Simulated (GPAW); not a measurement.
# ZrO2 (Fm-3m) in GPAW: notebook

The runs below take ZrO2 through relaxation of cell and atoms, with LDA, PBEsol, RPBE, revPBE.

All numbers are computed with GPAW 26.7.0; they aren't measurements. Logs are shortened: lines on timing, memory, paths and dates and some standing lists are left out, and cuts for length are marked. The log counts tension as positive stress, the text compression.

**1. Starting point**

The structure is cubic, space group Fm-3m (No. 225). The conventional cell has a = 5.090 Å, b = 5.090 Å, c = 5.090 Å, α = 90.00°, β = 90.00°, γ = 90.00°. Zr (site symmetry m-3m) is surrounded by 8 O at 2.20 Å. O (site symmetry -43m) has 4 Zr at 2.20 Å as nearest neighbours.

Measurements of this composition are mostly on another form, of space group No. 14.

**2. Relaxation of cell and atoms, LDA, target pressure 20 GPa, at which the enthalpy is minimised**

Contents of run.py:

```python
from ase.filters import FrechetCellFilter
from ase.io import read, write
from ase.optimize import BFGS
from ase.units import GPa
from gpaw import GPAW, PW

atoms = read('POSCAR')

calc = GPAW(mode=PW(800),
            xc='LDA',
            kpts={'size': (9, 9, 9), 'gamma': True},
            occupations={'name': 'fermi-dirac', 'width': 0.05},
            nbands=24,
            convergence={'density': 1e-05, 'forces': 0.0001},
            maxiter=150,
            txt='gpaw.txt')
atoms.calc = calc
opt = BFGS(FrechetCellFilter(atoms, scalar_pressure=20 * GPa), trajectory='relax.traj', logfile='-')
done = opt.run(fmax=0.02, steps=60)
calc.write('gs.gpw')
write('result.traj', atoms)
print('Converged:', done)
print('Cell:', atoms.cell.cellpar().round(4))
print('Volume:', round(atoms.get_volume(), 4))
print(atoms.get_scaled_positions().round(5))
```

Contents of POSCAR:

```
ZrO2
1.0
    0.0000000000      2.5450727058      2.5450727058
    2.5450727058      0.0000000000      2.5450727058
    2.5450727058      2.5450727058      0.0000000000
Zr O
1 2
Direct
    0.0000000000      0.0000000000      0.0000000000
    0.7500000000      0.7500000000      0.7500000000
    0.2500000000      0.2500000000      0.2500000000
```

Potentials or basis: the program's PAW data sets (release 1.2.1) made for this functional, pw.

Command:

```console
$ OMP_NUM_THREADS=1 python run.py
```

gpaw.txt:

```text
__  _  _
 | _ |_)|_||  |
 |__||  | ||/\| - 26.7.0

Input parameters:
  mode=PW(ecut=800.0),
  convergence={'density': 1e-05, 'forces': 0.0001},
  kpts=MonkhorstPack(size=(9, 9, 9), gamma=True),
  maxiter=150,
  nbands=24,
  occupations=Occupations(name='fermi-dirac', width=0.05),
  xc=XC(name='LDA')

Diagonalizing LCAO Hamiltonian
Converting LCAO to pw mode

                   O

           O

       Zr

Atoms  # Å, Bohr magnetons
|   | symbol |        x |        y |        z |    initial magnetic moments |
|---|--------|----------|----------|----------|-----------------------------|
| 0 |     Zr | 0.000000 | 0.000000 | 0.000000 | ( 0.0000,  0.0000,  0.0000) |
| 1 |      O | 3.817609 | 3.817609 | 3.817609 | ( 0.0000,  0.0000,  0.0000) |
| 2 |      O | 1.272536 | 1.272536 | 1.272536 | ( 0.0000,  0.0000,  0.0000) |

Unit cell  # Å
| periodic |        x |        y |        z |  lengths |    angles |
|----------|----------|----------|----------|----------|-----------|
|      yes | 0.000000 | 2.545073 | 2.545073 | 3.599276 | 60.000000 |
|      yes | 2.545073 | 0.000000 | 2.545073 | 3.599276 | 60.000000 |
|      yes | 2.545073 | 2.545073 | 0.000000 | 3.599276 | 60.000000 |

Number of symmetries: 48
Symmetry operations  # r_c * U_cc + t_c -> r_c
|    | kind |            matrix            |
|----|------|------------------------------|
|  0 |  σ   |  1, 0, 0,  1, 0,-1,  1,-1, 0 |
|  1 |  C2  |  1, 0, 0,  1,-1, 0,  1, 0,-1 |
|  2 |  E   |  1, 0, 0,  0, 1, 0,  0, 0, 1 |
|  3 |  σ   |  1, 0, 0,  0, 0, 1,  0, 1, 0 |
|  4 |  C4  |  1, 0,-1,  1, 0, 0,  1,-1, 0 |
|  5 |  S6  |  1, 0,-1,  1,-1, 0,  1, 0, 0 |
|  6 |  σ   |  1, 0,-1,  0, 1,-1,  0, 0,-1 |
|  7 |  C3  |  1, 0,-1,  0, 0,-1,  0, 1,-1 |
|  8 |  S6  |  1,-1, 0,  1, 0, 0,  1, 0,-1 |
[... 173 lines left out ...]
SCF iterations
|iter     | |      energy | eigst |  dens |force |
|---------|-|-------------|-------|-------|------|
|iter:   1| |  -34.927847 | +0.10 |       |      |
|iter:   2| |  -33.785058 | -1.69 | -0.81 |      |
|iter:   3| |  -30.913459 | -0.85 | -0.87 |      |
|iter:   4| |  -30.874889 | -2.65 | -1.46 |      |
|iter:   5| |  -30.863930 | -3.26 | -1.72 |      |
|iter:   6| |  -30.863203c| -4.43 | -2.72 |      |
|iter:   7| |  -30.863205c| -6.10 | -3.38 |      |
|iter:   8| |  -30.863205c| -7.22 | -3.78 |      |
|iter:   9| |  -30.863205c| -8.50c| -4.72 |      |
|iter:  10| |  -30.863205c| -9.87c| -5.64c|      |
|iter:  11| |  -30.863205c|-10.39c| -6.55c|-16.88c|

Converged in 11 steps
Energy contributions relative to reference atoms: (reference = -101842.378832)

Energy contributions:
  Kinetic:          19.033758
  Coulomb:         -23.777917
  Zero:              0.583835
  External:          0.000000
  Xc:              -26.702882
  Entropy:          -0.000000
  Spinorbit:         0.000000
  ----------------------------
  Free energy:     -30.863205
  Extrapolated:    -30.863205
[... 35 lines left out ...]
Stress tensor  # eV/Ang^3
|         x |         y |         z |
|-----------|-----------|-----------|
|  0.075394 | -0.000000 | -0.000000 |
| -0.000000 |  0.075394 |  0.000000 |
| -0.000000 |  0.000000 |  0.075394 |

Forces  # eV/Ang
|        x |        y |        z |
|----------|----------|----------|
| -0.00000 | -0.00000 | -0.00000 |  # Zr   0
| -0.00000 |  0.00000 |  0.00000 |  # O    1
| -0.00000 |  0.00000 | -0.00000 |  # O    2

Interpolating wave functions to new cell
[... 5 lines left out ...]
       Zr

Atoms  # Å, Bohr magnetons
|   | symbol |         x |         y |         z |    initial magnetic moments |
|---|--------|-----------|-----------|-----------|-----------------------------|
| 0 |     Zr | -0.000000 | -0.000000 | -0.000000 | ( 0.0000,  0.0000,  0.0000) |
| 1 |      O |  3.777814 |  3.777814 |  3.777814 | ( 0.0000,  0.0000,  0.0000) |
| 2 |      O |  1.259271 |  1.259271 |  1.259271 | ( 0.0000,  0.0000,  0.0000) |

Unit cell  # Å
| periodic |        x |         y |         z |  lengths |    angles |
|----------|----------|-----------|-----------|----------|-----------|
|      yes | 0.000000 |  2.518543 |  2.518543 | 3.561758 | 60.000000 |
|      yes | 2.518543 | -0.000000 |  2.518543 | 3.561758 | 60.000000 |
|      yes | 2.518543 |  2.518543 | -0.000000 | 3.561758 | 60.000000 |

Number of symmetries: 48
Symmetry operations  # r_c * U_cc + t_c -> r_c
[... 193 lines left out ...]
|iter:   7| |  -30.916111c| -7.57c| -4.33 |      |
|iter:   8| |  -30.916111c| -8.92c| -4.79 |      |
|iter:   9| |  -30.916111c| -9.68c| -6.07c|      |
|iter:  10| |  -30.916111c|-10.17c| -6.49c|-16.85c|

Converged in 10 steps
Energy contributions relative to reference atoms: (reference = -101842.378832)

Energy contributions:
  Kinetic:          24.538681
  Coulomb:         -28.132750
  Zero:              0.559064
  External:          0.000000
  Xc:              -27.881106
  Entropy:          -0.000000
  Spinorbit:         0.000000
  ----------------------------
  Free energy:     -30.916111
  Extrapolated:    -30.916111
[... 35 lines left out ...]
Stress tensor  # eV/Ang^3
|         x |         y |         z |
|-----------|-----------|-----------|
|  0.029325 | -0.000000 | -0.000000 |
| -0.000000 |  0.029325 |  0.000000 |
| -0.000000 |  0.000000 |  0.029325 |

Forces  # eV/Ang
|        x |       y |       z |
|----------|---------|---------|
|  0.00000 | 0.00000 | 0.00000 |  # Zr   0
| -0.00000 | 0.00000 | 0.00000 |  # O    1
|  0.00000 | 0.00000 | 0.00000 |  # O    2

Interpolating wave functions to new cell
[... 5 lines left out ...]
       Zr

Atoms  # Å, Bohr magnetons
|   | symbol |         x |        y |         z |    initial magnetic moments |
|---|--------|-----------|----------|-----------|-----------------------------|
| 0 |     Zr | -0.000000 | 0.000000 | -0.000000 | ( 0.0000,  0.0000,  0.0000) |
| 1 |      O |  3.663269 | 3.663269 |  3.663269 | ( 0.0000,  0.0000,  0.0000) |
| 2 |      O |  1.221090 | 1.221090 |  1.221090 | ( 0.0000,  0.0000,  0.0000) |

Unit cell  # Å
| periodic |        x |        y |        z |  lengths |    angles |
|----------|----------|----------|----------|----------|-----------|
|      yes | 0.000000 | 2.442179 | 2.442179 | 3.453763 | 60.000000 |
|      yes | 2.442179 | 0.000000 | 2.442179 | 3.453763 | 60.000000 |
|      yes | 2.442179 | 2.442179 | 0.000000 | 3.453763 | 60.000000 |

Number of symmetries: 48
Symmetry operations  # r_c * U_cc + t_c -> r_c
|    | kind |            matrix            |
|----|------|------------------------------|
|  0 |  σ   |  1, 0, 0,  1, 0,-1,  1,-1, 0 |
|  1 |  C2  |  1, 0, 0,  1,-1, 0,  1, 0,-1 |
|  2 |  E   |  1, 0, 0,  0, 1, 0,  0, 0, 1 |
|  3 |  σ   |  1, 0, 0,  0, 0, 1,  0, 1, 0 |
|  4 |  C4  |  1, 0,-1,  1, 0, 0,  1,-1, 0 |
|  5 |  S6  |  1, 0,-1,  1,-1, 0,  1, 0, 0 |
|  6 |  σ   |  1, 0,-1,  0, 1,-1,  0, 0,-1 |
|  7 |  C3  |  1, 0,-1,  0, 0,-1,  0, 1,-1 |
|  8 |  S6  |  1,-1, 0,  1, 0, 0,  1, 0,-1 |
[... 173 lines left out ...]
SCF iterations
|iter     | |      energy | eigst |  dens |force |
|---------|-|-------------|-------|-------|------|
|iter:   1| |  -31.530028 | +0.02 |       |      |
|iter:   2| |  -31.346410 | -2.16 | -1.18 |      |
|iter:   3| |  -30.763092 | -1.59 | -1.23 |      |
|iter:   4| |  -30.761923 | -2.99 | -2.04 |      |
|iter:   5| |  -30.764847c| -4.12 | -2.49 |      |
|iter:   6| |  -30.766925c| -4.59 | -2.80 |      |
|iter:   7| |  -30.766923c| -6.70 | -3.88 |      |
|iter:   8| |  -30.766923c| -8.12c| -4.36 |      |
|iter:   9| |  -30.766923c| -8.86c| -5.65c|      |
|iter:  10| |  -30.766923c| -9.36c| -6.08c|-16.53c|

Converged in 10 steps
Energy contributions relative to reference atoms: (reference = -101842.378832)

Energy contributions:
  Kinetic:          42.809692
  Coulomb:         -42.465699
  Zero:              0.468294
  External:          0.000000
  Xc:              -31.579210
  Entropy:          -0.000000
  Spinorbit:         0.000000
  ----------------------------
  Free energy:     -30.766923
  Extrapolated:    -30.766923
[... 35 lines left out ...]
Stress tensor  # eV/Ang^3
|         x |         y |         z |
|-----------|-----------|-----------|
| -0.146373 |  0.000000 |  0.000000 |
|  0.000000 | -0.146373 |  0.000000 |
|  0.000000 |  0.000000 | -0.146373 |

Forces  # eV/Ang
|        x |        y |       z |
|----------|----------|---------|
|  0.00000 |  0.00000 | 0.00000 |  # Zr   0
| -0.00000 | -0.00000 | 0.00000 |  # O    1
|  0.00000 |  0.00000 | 0.00000 |  # O    2

Interpolating wave functions to new cell
[... 5 lines left out ...]
       Zr

Atoms  # Å, Bohr magnetons
|   | symbol |         x |        y |         z |    initial magnetic moments |
|---|--------|-----------|----------|-----------|-----------------------------|
| 0 |     Zr | -0.000000 | 0.000000 | -0.000000 | ( 0.0000,  0.0000,  0.0000) |
| 1 |      O |  3.676039 | 3.676039 |  3.676039 | ( 0.0000,  0.0000,  0.0000) |
| 2 |      O |  1.225346 | 1.225346 |  1.225346 | ( 0.0000,  0.0000,  0.0000) |

Unit cell  # Å
| periodic |        x |         y |         z |  lengths |    angles |
|----------|----------|-----------|-----------|----------|-----------|
|      yes | 0.000000 |  2.450692 |  2.450692 | 3.465802 | 60.000000 |
|      yes | 2.450692 | -0.000000 |  2.450692 | 3.465802 | 60.000000 |
|      yes | 2.450692 |  2.450692 | -0.000000 | 3.465802 | 60.000000 |

Number of symmetries: 48
Symmetry operations  # r_c * U_cc + t_c -> r_c
|    | kind |            matrix            |
|----|------|------------------------------|
|  0 |  σ   |  1, 0, 0,  1, 0,-1,  1,-1, 0 |
|  1 |  C2  |  1, 0, 0,  1,-1, 0,  1, 0,-1 |
|  2 |  E   |  1, 0, 0,  0, 1, 0,  0, 0, 1 |
|  3 |  σ   |  1, 0, 0,  0, 0, 1,  0, 1, 0 |
|  4 |  C4  |  1, 0,-1,  1, 0, 0,  1,-1, 0 |
|  5 |  S6  |  1, 0,-1,  1,-1, 0,  1, 0, 0 |
|  6 |  σ   |  1, 0,-1,  0, 1,-1,  0, 0,-1 |
|  7 |  C3  |  1, 0,-1,  0, 0,-1,  0, 1,-1 |
|  8 |  S6  |  1,-1, 0,  1, 0, 0,  1, 0,-1 |
[... 173 lines left out ...]
SCF iterations
|iter     | |      energy | eigst |  dens |force |
|---------|-|-------------|-------|-------|------|
|iter:   1| |  -30.817932 | -1.79 |       |      |
|iter:   2| |  -30.815638 | -3.99 | -2.13 |      |
|iter:   3| |  -30.808476c| -3.52 | -2.19 |      |
|iter:   4| |  -30.808447c| -4.88 | -2.97 |      |
|iter:   5| |  -30.808480c| -5.96 | -3.39 |      |
|iter:   6| |  -30.808506c| -6.48 | -3.72 |      |
|iter:   7| |  -30.808506c| -7.73c| -4.85 |      |
|iter:   8| |  -30.808506c| -8.44c| -5.33c|      |
|iter:   9| |  -30.808506c| -8.84c| -6.57c|-17.11c|

Converged in 9 steps
Energy contributions relative to reference atoms: (reference = -101842.378832)

Energy contributions:
  Kinetic:          40.581757
  Coulomb:         -40.727199
  Zero:              0.480150
  External:          0.000000
  Xc:              -31.143213
  Entropy:          -0.000000
  Spinorbit:         0.000000
  ----------------------------
  Free energy:     -30.808506
  Extrapolated:    -30.808506
[... 35 lines left out ...]
Stress tensor  # eV/Ang^3
|         x |         y |         z |
|-----------|-----------|-----------|
| -0.123183 |  0.000000 |  0.000000 |
|  0.000000 | -0.123183 |  0.000000 |
|  0.000000 |  0.000000 | -0.123183 |

Forces  # eV/Ang
|       x |        y |        z |
|---------|----------|----------|
| 0.00000 | -0.00000 | -0.00000 |  # Zr   0
| 0.00000 | -0.00000 | -0.00000 |  # O    1
| 0.00000 |  0.00000 | -0.00000 |  # O    2

# Writing to gs.gpw (mode='')
```

Wall time 84 s (1 thread of Arm Neoverse V2, shared host); peak memory 0.24 GiB.

What came out:

| Item | Value |
| --- | --- |
| Free energy | -30.8085 eV |
| Relaxed volume | 9.81 Å³/atom |
| Relaxed cell | a = 3.466 Å, b = 3.466 Å, c = 3.466 Å, α = 60.00°, β = 60.00°, γ = 60.00° |
| Space group after relaxing (to 0.05 Å) | Fm-3m (No. 225) |
| Energy change on relaxing (the enthalpy is what falls) | +18.2 meV/atom |
| Ionic steps | 4 |
| Pressure after relaxing | 19.7 GPa |
| Band gap on the k mesh | 3.59 eV, indirect (least direct gap 4.12 eV) |

Step by step:
```tsv
step	energy change (eV)	largest force (eV/Å)	pressure (GPa)	volume (Å³)
1	0.0000	0.0000	-12.08	32.97
2	-0.0529	0.0000	-4.70	31.95
3	0.0963	0.0000	23.45	29.13
4	0.0547	0.0000	19.74	29.44
```

Final structure:
```
CELL_PARAMETERS angstrom
0.00000 2.45069 2.45069
2.45069 0.00000 2.45069
2.45069 2.45069 0.00000
ATOMIC_POSITIONS crystal
Zr 0.00000 0.00000 0.00000
O 0.75000 0.75000 0.75000
O 0.25000 0.25000 0.25000
```

Caveat: the real-space grid changes only in steps as the cell moves; an odd mesh through Γ misses points on the zone boundary, where band edges often lie.

**3. Relaxation of cell and atoms, PBEsol, target pressure -2 GPa, at which the enthalpy is minimised**

run.py, as its differences from that of step 2:

```diff
@@ -4,3 +4,5 @@
 from ase.units import GPa
-from gpaw import GPAW, PW
+from gpaw import GPAW, PW, setup_paths
+
+setup_paths.insert(0, '.')
 
@@ -9,3 +11,3 @@
 calc = GPAW(mode=PW(800),
-            xc='LDA',
+            xc='PBEsol',
             kpts={'size': (9, 9, 9), 'gamma': True},
@@ -17,4 +19,4 @@
 atoms.calc = calc
-opt = BFGS(FrechetCellFilter(atoms, scalar_pressure=20 * GPa), trajectory='relax.traj', logfile='-')
-done = opt.run(fmax=0.02, steps=60)
+opt = BFGS(FrechetCellFilter(atoms, scalar_pressure=-2 * GPa), trajectory='relax.traj', logfile='-')
+done = opt.run(fmax=0.01, steps=40)
 calc.write('gs.gpw')
```

POSCAR is that of step 2.

Potentials or basis: PAW data sets generated in the run's folder for this functional, pw.

Command:

```console
$ gpaw-setup -f PBEsol O Zr
$ OMP_NUM_THREADS=1 python run.py
```

gpaw.txt:

```text
__  _  _
 | _ |_)|_||  |
 |__||  | ||/\| - 26.7.0

Input parameters:
  mode=PW(ecut=800.0),
  convergence={'density': 1e-05, 'forces': 0.0001},
  kpts=MonkhorstPack(size=(9, 9, 9), gamma=True),
  maxiter=150,
  nbands=24,
  occupations=Occupations(name='fermi-dirac', width=0.05),
  xc=XC(name='PBEsol')

Diagonalizing LCAO Hamiltonian
Converting LCAO to pw mode

                   O

           O

       Zr

Atoms  # Å, Bohr magnetons
|   | symbol |        x |        y |        z |    initial magnetic moments |
|---|--------|----------|----------|----------|-----------------------------|
| 0 |     Zr | 0.000000 | 0.000000 | 0.000000 | ( 0.0000,  0.0000,  0.0000) |
| 1 |      O | 3.817609 | 3.817609 | 3.817609 | ( 0.0000,  0.0000,  0.0000) |
| 2 |      O | 1.272536 | 1.272536 | 1.272536 | ( 0.0000,  0.0000,  0.0000) |

Unit cell  # Å
[... 579 lines left out ...]
|  0 |  σ   |  1, 0, 0,  1, 0,-1,  1,-1, 0 |
|  1 |  C2  |  1, 0, 0,  1,-1, 0,  1, 0,-1 |
|  2 |  E   |  1, 0, 0,  0, 1, 0,  0, 0, 1 |
|  3 |  σ   |  1, 0, 0,  0, 0, 1,  0, 1, 0 |
|  4 |  C4  |  1, 0,-1,  1, 0, 0,  1,-1, 0 |
|  5 |  S6  |  1, 0,-1,  1,-1, 0,  1, 0, 0 |
|  6 |  σ   |  1, 0,-1,  0, 1,-1,  0, 0,-1 |
|  7 |  C3  |  1, 0,-1,  0, 0,-1,  0, 1,-1 |
|  8 |  S6  |  1,-1, 0,  1, 0, 0,  1, 0,-1 |
[... 173 lines left out ...]
SCF iterations
|iter     | |      energy | eigst |  dens |force |
|---------|-|-------------|-------|-------|------|
|iter:   1| |  -29.347218 | -1.71 |       |      |
|iter:   2| |  -29.344124 | -3.82 | -2.06 |      |
|iter:   3| |  -29.334784 | -3.39 | -2.12 |      |
|iter:   4| |  -29.334744c| -4.66 | -2.88 |      |
|iter:   5| |  -29.334793c| -5.74 | -3.32 |      |
|iter:   6| |  -29.334836c| -6.00 | -3.62 |      |
|iter:   7| |  -29.334836c| -8.21c| -4.72 |      |
|iter:   8| |  -29.334836c| -7.95c| -5.15c|      |
|iter:   9| |  -29.334836c| -9.46c| -6.45c|-17.23c|

Converged in 9 steps
Energy contributions relative to reference atoms: (reference = -101905.784754)

Energy contributions:
  Kinetic:          23.175101
  Coulomb:         -27.316208
  Zero:              0.623524
  External:          0.000000
  Xc:              -25.817252
  Entropy:          -0.000000
  Spinorbit:         0.000000
  ----------------------------
  Free energy:     -29.334836
  Extrapolated:    -29.334836
[... 42 lines left out ...]
Forces  # eV/Ang
|        x |        y |        z |
|----------|----------|----------|
| -0.00000 |  0.00000 |  0.00000 |  # Zr   0
|  0.00000 |  0.00000 | -0.00000 |  # O    1
| -0.00000 | -0.00000 |  0.00000 |  # O    2

# Writing to gs.gpw (mode='')
```

stdout:

```text
Step          Energy          fmax
BFGS:    0      -29.735151        0.246996
BFGS:    1      -29.737329        0.189915
BFGS:    2      -29.740176        0.003321
Converged: True
Cell: [ 3.581  3.581  3.581 60.    60.    60.   ]
Volume: 32.4713
[[0.   0.   0.  ]
 [0.75 0.75 0.75]
 [0.25 0.25 0.25]]
```

It took 64 s on 1 thread of Arm Neoverse V2, shared host; peak memory 0.24 GiB.

What came out:

```
Free energy                                            : -29.3348 eV
Relaxed volume                                         : 10.82 Å³/atom
Relaxed cell                                           : a = 3.581 Å, b = 3.581 Å, c = 3.581 Å, α = 60.00°, β = 60.00°, γ = 60.00°
Space group after relaxing (to 0.05 Å)                 : Fm-3m (No. 225)
Energy change on relaxing (the enthalpy is what falls) : -3.8 meV/atom
Ionic steps                                            : 3
Pressure after relaxing                                : -2.0 GPa
Band gap on the k mesh                                 : 3.37 eV, indirect (least direct gap 3.86 eV)
```

Step by step:
```
step  energy change (eV)  largest force (eV/Å)  pressure (GPa)  volume (Å³)
   1              0.0000                0.0000           -5.60        32.97
   2             -0.0036                0.0000           -4.78        32.85
   3             -0.0113                0.0000           -1.95        32.47
```

Final structure:
```
Zr O
1.0
     0.00000    2.53215    2.53215
     2.53215    0.00000    2.53215
     2.53215    2.53215    0.00000
Zr O
1 2
Direct
  0.00000 0.00000 0.00000
  0.75000 0.75000 0.75000
  0.25000 0.25000 0.25000
```

Caveat: the real-space grid changes only in steps as the cell moves; an odd mesh through Γ misses points on the zone boundary, where band edges often lie.

(Part 1 of 2 ends here.)
